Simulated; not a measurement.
**Is this ZrSeS structure stable?**

It was relaxed at this level from a Materials Project cell.

The calculation used DFT PBE, scalar-relativistic, plane waves, PAW. Cutoff 420 eV, Γ-centred 12×12×4 mesh (3-atom cell), Gaussian smearing of 0.02 eV, no spin polarisation.

```cif
data_structure
_symmetry_space_group_name_H-M 'P3m1'
_symmetry_Int_Tables_number 156
_cell_length_a 3.7410
_cell_length_b 3.7410
_cell_length_c 6.8065
_cell_angle_alpha 90.000
_cell_angle_beta 90.000
_cell_angle_gamma 120.000
_cell_volume 82.50
loop_
_atom_site_label
_atom_site_type_symbol
_atom_site_symmetry_multiplicity
_atom_site_Wyckoff_symbol
_atom_site_fract_x
_atom_site_fract_y
_atom_site_fract_z
_atom_site_occupancy
Zr1 Zr 1 a 0.00000 0.00000 0.01231 1
Se1 Se 1 c 0.66667 0.33333 0.77144 1
S1 S 1 b 0.33333 0.66667 0.21625 1
```

Formation energies are uncorrected and refer to the elements' standard structures at the same level.

Task: These tests were run: energy against the elements; random kick, then relaxation without symmetry; phonons on a 2×2×1 q mesh. What do they show?

Result:

```tsv
test	result
energy against the elements	−1.465 eV/atom
random kick, then relaxation without symmetry	returns
phonons on a 2×2×1 q mesh	no imaginary mode on the mesh
```

It fails none of these tests. Competing phases weren't compared here.

No dispersion correction is applied, so the spacing and binding between layers, chains or molecules are poorly described. The reference forms of S and Se are held partly by dispersion forces, which this level lacks. The kick test ran on a coarse mesh. The run for the phonons used a 12×12×4 k mesh.

Wall time of the runs, where recorded: PBE single point (3 atoms), 5 s; PBE cell relaxation (2 runs, 3 atoms), 29 s to 4.5 min each; PBE phonon run, 21 min. They ran on one thread of Intel Xeon Platinum 8259CL (Skylake/Cascade Lake). Launch command: `dft run input.yaml --threads 1 --pin off --max-ram 2560MiB --backend cpu --events-out ev --progress --plain --runs-dir out`. Each time covers all that its run computed. The hosts were shared with other jobs. The program was a development build.
